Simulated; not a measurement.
## TlBi2 under changes of volume

One of the cells (31.927 Å³/atom); the others are scaled copies at fixed shape and fractional positions:

```
Bi Tl
1.0
     5.70866    0.00000    0.00000
    -2.85433    4.94385    0.00000
     0.00000    0.00000    3.39376
Bi Tl
2 1
Cartesian
  0.0000 3.2959 1.6969
  2.8543 1.6479 1.6969
  0.0000 0.0000 0.0000
```

The cell is a database's computed one.

| Quantity | Value |
| --- | --- |
| Program | unnamed code |
| Functional | PBE |
| Potentials or basis | built-in PAW |
| Cutoff | 420 eV (not typed: the program's choice for these potentials) |
| k mesh | 6 × 6 × 8 |
| Occupations | fermi-dirac, width 0.05 eV |
| Spin | no spin polarisation |

```csv
volume (Å³/atom),energy over the lowest point (meV/atom),pressure (GPa)
30.011,28.63,3.9
30.650,15.40,2.8
31.289,6.51,1.7
31.927,?,?
32.566,0.00,0.0
33.204,1.63,-0.8
33.843,6.03,-1.4
```

Q: What does the run at 31.927 Å³/atom give?

A: Energy over the lowest point 1.51 meV/atom; pressure 0.8 GPa.

Worked out: A Birch-Murnaghan fit of order 3 (a polynomial in V^(-2/3)) to the other rows has its minimum at 32.54 Å³/atom with B0 = V·E''(V) = 40 GPa and B' = 4.6 at fixed shape and positions, which overstates the stiffness. It gives 1.52 meV/atom at 31.927 Å³/atom, against the run's 1.51, and -dE/dV = 0.8 GPa, against 0.8.

Energies are extrapolated to zero smearing.

Cost: 7 timed runs behind this (PBE single point; inputs of 3 atoms) took 4.1 to 5.8 s of wall time each (median 4.3 s), on one thread of Intel Xeon at 2.3 GHz. Launch command: `dft run input.yaml --threads 1 --pin off --max-ram 3584MiB --backend cpu --events-out ev --progress --plain --runs-dir out`. The hosts were shared with other jobs. The program was a development build.
